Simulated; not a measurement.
## NaBF4 squeezed and stretched

A database entry relaxed whole under r2SCAN (Cmcm):

```
Na B F
1.0
     3.38574   -3.03901    0.00000
     3.38574    3.03901    0.00000
     0.00000    0.00000    6.76995
Na B F
2 2 8
Direct
  0.35211 0.64789 0.25000
  0.64789 0.35211 0.75000
  0.84860 0.15140 0.25000
  0.15140 0.84860 0.75000
  0.71305 0.28695 0.08244
  0.28695 0.71305 0.58244
  0.28695 0.71305 0.91756
  0.71305 0.28695 0.41756
  0.15074 0.18509 0.25000
  0.84926 0.81491 0.75000
  0.18509 0.15074 0.75000
  0.81491 0.84926 0.25000
```

The cell was scaled uniformly, its shape held, and the atoms relaxed at each volume with plane-wave PAW DFT (r2SCAN, 500 eV, 6×6×4 Γ-centred mesh, fermi-dirac occupations of width 0.020 eV; no spin, no spin-orbit coupling). One row is withheld.

```json
{"volume (Å³/atom)": "10.913", "energy over the lowest (meV/atom)": "4.5", "pressure (GPa)": "2.20", "gap over mesh and path (eV)": "9.411"}
{"volume (Å³/atom)": "11.145", "energy over the lowest (meV/atom)": "1.9", "pressure (GPa)": "1.36", "gap over mesh and path (eV)": "9.309"}
{"volume (Å³/atom)": "11.377", "energy over the lowest (meV/atom)": "?", "pressure (GPa)": "?", "gap over mesh and path (eV)": "?"}
{"volume (Å³/atom)": "11.610", "energy over the lowest (meV/atom)": "0.0", "pressure (GPa)": "0.01", "gap over mesh and path (eV)": "9.117"}
{"volume (Å³/atom)": "11.842", "energy over the lowest (meV/atom)": "0.4", "pressure (GPa)": "-0.53", "gap over mesh and path (eV)": "9.026"}
{"volume (Å³/atom)": "12.074", "energy over the lowest (meV/atom)": "1.5", "pressure (GPa)": "-1.01", "gap over mesh and path (eV)": "8.939"}
{"volume (Å³/atom)": "12.306", "energy over the lowest (meV/atom)": "3.3", "pressure (GPa)": "-1.41", "gap over mesh and path (eV)": "8.855"}
```

**Question.** Fit the pressures of the other rows to the third-order Birch-Murnaghan form.

**Answer.** With f = [(V₀/V)^(2/3) − 1]/2 and P = 3B₀f(1 + 2f)^(5/2)[1 + 3(B₀′ − 4)f/2], least squares gives V₀ = 11.61 Å³ an atom, B₀ = 29.2 GPa and B₀′ = 6.1; the rows miss the fit by less than 0.01 GPa. The slope of the energies differs from these pressures by less than 0.05 GPa.

**Question.** How does the gap move with volume?

**Answer.** A parabola in ln(V/V₀) through the other rows has the slope dE_g/d ln V = -4.6 eV at V₀, so by B₀ the gap moves by +158 meV a GPa at this fixed shape: it widens under pressure.

**Question.** What does the withheld row hold?

**Answer.** The fit gives 0.64 GPa at 11.377 Å³; the run gave 0.65 GPa and 0.5 meV an atom. Its gap is 9.211 eV, against 9.211 eV from the parabola.

Caveats: the shape of the cell was held, so B₀ is an upper bound where the axes differ in stiffness; 0 K, fixed nuclei; the symmetry was kept, and this need not be the phase that is stable at 0 K; one mesh for all volumes; r2SCAN gaps lie as a rule under measured ones; the slope of the gap can be off by tens of per cent, more where shallow d levels or spin-orbit coupling act on the edges; the relaxed cell lies far from the entry, by an error of the functional or of the entry; pressure is positive in compression.

Run times: 8 timed runs behind this (inputs of 12 atoms) took 9.2 to 18 s of wall time each (median 14 s), on 4 threads of AMD EPYC 9R45 (Zen 5). Launch command: `dft run input.yaml --threads 4 --pin off --max-ram 10240MiB --backend cpu --events-out ev --progress --plain --runs-dir out`. The hosts were shared, and the program was a development build.
